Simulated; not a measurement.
Bi2O3 — electric field gradients

The cell is an entry of the Crystallography Open Database (COD), its atoms then relaxed with PBE in this cell.

Space group I23 (No. 197); a = 10.0800 Å.

| site | Wyckoff | site symmetry | x | y | z |
| --- | --- | --- | --- | --- | --- |
| Bi | 24f | 1 | 0.3400 | 0.1510 | 0.0401 |
| O13 | 24f | 1 | 0.3320 | 0.0810 | 0.2455 |
| O25 | 12d | 2.. | 0.2015 | 0.0000 | 0.0000 |

One atom of each set is listed; the run and its k-mesh use a cell of 30 atoms with edges of 8.73, 8.73, 8.73 Å.

The numbers come from a DFT calculation (PBE, plane waves and PAW, scalar-relativistic, 420 eV cutoff, Γ-centred 3×3×3 k-points, Fermi–Dirac smearing 0.02 eV).

C_Q = eQV_zz/h, which is 24.18 MHz for Q = 1 b and V_zz = 10²¹ V/m²; η = (V_xx − V_yy)/V_zz.

209Bi: I = 9/2, Q = -516.0 mb; ¹⁷O: I = 5/2, Q = -25.58 mb. Quadrupole moments are those of Pyykkö's year-2017 table.

```json
{"site": "Bi", "atoms": "12", "first shell": "4 O at 2.10–2.47 Å; also 1 O at 2.94 Å", "V_zz (10²¹ V/m²)": "38.7", "η": "0.74", "C_Q (MHz)": "-483"}
{"site": "O13", "atoms": "12", "first shell": "3 Bi at 2.10–2.47 Å; also 1 Bi at 2.94 Å", "V_zz (10²¹ V/m²)": "7.58", "η": "0.70", "C_Q (MHz)": "-4.69"}
{"site": "O25", "atoms": "6", "first shell": "2 Bi at 2.11 Å, angle 97°", "V_zz (10²¹ V/m²)": "7.59", "η": "0.91", "C_Q (MHz)": "-4.70"}
```

At O13 V_zz points along its shortest bond, to Bi (within 8°).

At this cell the PBE pressure is 12 GPa, so with PBE the cell would grow if it were relaxed. The entry's cell may itself be off. Spin–orbit coupling is left out, which by the program's warning shifts gradients at and beside Bi by some per cent, and by up to a factor of two.

The run behind this (30 atoms in its input) needed 2.6 min on one thread of Intel Xeon 6975P-C (Granite Rapids). Launch command: `dft run input.yaml --threads 1 --pin off --max-ram 3072MiB --backend cpu --events-out ev --progress --plain --runs-dir out`. The host was shared, so the time is rough. The program was a development build.
